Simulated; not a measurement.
# YN under changes of volume

One of the cells (14.500 Å³/atom); the others are scaled copies at fixed shape and fractional positions:

```
Y N
1.0
     0.00000    2.43850    2.43850
     2.43850    0.00000    2.43850
     2.43850    2.43850    0.00000
Y N
1 1
Direct
  0.00000 0.00000 0.00000
  0.50000 0.50000 0.50000
```

* Program: an electronic-structure code
* Functional: PBEsol
* Potentials or basis: all-electron LAPW, scalar-relativistic
* Cutoff: 246 eV (chosen from the basis error)
* Basis error allowed: 0.001 eV/atom
* k mesh: 9 × 9 × 9
* Occupations: fermi-dirac, width 0.05 eV
* Spin: no spin polarisation

```csv
volume (Å³/atom),energy over the lowest point (meV/atom),pressure (GPa)
13.630,?,?
13.920,5.83,5.1
14.210,0.00,1.3
14.500,0.70,-2.1
14.790,7.28,-5.2
15.080,19.15,-7.9
15.370,35.79,-10.4
```

Problem. What does the run at 13.630 Å³/atom give?

Solution. Energy over the lowest point 18.91 meV/atom; pressure 9.4 GPa.

Worked out: A Birch-Murnaghan fit of order 3 (a polynomial in V^(-2/3)) to the other rows has its minimum at 14.32 Å³/atom with B0 = V·E''(V) = 171 GPa and B' = 4.2. It gives 18.92 meV/atom at 13.630 Å³/atom, against the run's 18.91, and -dE/dV = 9.4 GPa, against 9.4.

Energies are extrapolated to zero smearing.

Cost: 6 timed runs behind this (PBEsol single point; inputs of 2 atoms) took 7 to 8.2 s of wall time each (median 7.7 s), on one thread of AMD EPYC 7R43 (Zen 3). Launch command: `dft run input.yaml --threads 1 --pin off --max-ram 3072MiB --backend cpu --events-out ev --progress --plain --runs-dir out`. The hosts were shared, and the program was a development build.
